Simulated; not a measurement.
Polymorphs of Ti₃AlC₂

Computed with DFT PBE, scalar-relativistic, plane waves, PAW. Settings: cutoff 420 eV, Γ-centred meshes spaced at most about 0.3 Å⁻¹, and about 0.25 Å⁻¹ or finer for metals (2π included), Gaussian smearing. No spin polarisation.

Energies over the elements count from the elements' standard structures at the same level, with no fitted energy shifts.

These are static total energies at zero pressure. Only the structures computed here compete, so a lower one can exist. The reference form of C is held partly by dispersion forces, which this level lacks.

Invented guesses and database cells were relaxed alike, and ends that match in structure were merged. ΔE counts from the first row. Coordination counts C atoms around Al and Ti (those within 1.25 times the shortest such distance or 1.15 times the sum of covalent radii; the shortest distance is added where it is long for a bond; a slash parts the counts of unlike sites). The ends were matched against large subsets of the Crystallography Open Database and the Materials Project, so a missing match doesn't prove that a structure is unreported.

```tsv
#	reached from	type and space group	atoms	Å³/atom	coordination	ΔE (meV/atom)	gap on mesh (eV)	in databases
1	a cell as deposited in COD	MAX phase (312), P6_3/mmc (No. 194)	12	12.8	Ti 3/6, Al 6 from 3.8 Å	0	0.00	COD
2	random cell	P6/mmm (No. 191)	6	16.4	Ti 4, Al 2	1524	0.00	no match
3	random cell	R-3m (No. 166)	6	16.4	Ti 4, Al 6 from 3.3 Å	1678	0.00	no match
4	random cell	P4/mmm (No. 123)	6	19.4	Ti 4/4 from 3.3 Å, Al 4	1970	0.00	no match
5	random cell	I4/mmm (No. 139)	6	17.2	Ti 2/8 from 3.2 Å, Al 2	2285	0.00	no match
```

The lowest: Space group P6_3/mmc (No. 194), hexagonal, a = 3.079 Å, c = 18.661 Å. Ti on a site of symmetry -3m is surrounded by 6 C at 2.20 Å and 12 Ti at 2.96–3.08 Å; Ti on a site of symmetry 3m is surrounded by 3 C at 2.08 Å, 3 Al at 2.91 Å and 9 Ti at 2.96–3.08 Å; Al is surrounded by 6 Ti at 2.91 Å and 6 Al at 3.08 Å; C is surrounded by 6 Ti at 2.08–2.20 Å. Its energy over the elements is −0.78 eV/atom. It is a structure that the Crystallography Open Database (COD) lists.

```
Ti Al C
1.0
     3.07861    0.00000    0.00000
    -1.53931    2.66616    0.00000
     0.00000    0.00000   18.66091
Ti Al C
6 2 4
Direct
  0.00000 0.00000 0.00000
  0.00000 0.00000 0.50000
  0.33333 0.66667 0.12685
  0.66667 0.33333 0.62685
  0.33333 0.66667 0.37315
  0.66667 0.33333 0.87315
  0.00000 0.00000 0.25000
  0.00000 0.00000 0.75000
  0.33333 0.66667 0.56931
  0.66667 0.33333 0.06931
  0.33333 0.66667 0.93069
  0.66667 0.33333 0.43069
```

The second: Space group P6/mmm (No. 191), hexagonal, a = 4.761 Å, c = 5.020 Å. Around Ti lie 4 Ti at 2.38 Å and 4 C at 2.48 Å; Al is surrounded by 2 C at 1.82 Å; C is surrounded by 1 C at 1.38 Å, 1 Al at 1.82 Å and 6 Ti at 2.48 Å. Counting C atoms around Al and Ti, the first has Ti 3/6, Al 6 from 3.8 Å and the second has Ti 4, Al 2. The second holds C–C pairs (shortest 1.38 Å); in the first the shortest C–C distance is 3.08 Å. Cells relaxed within their symmetry can be saddle points. Some types were kept out of the candidates beforehand, so the set may lack a known form.
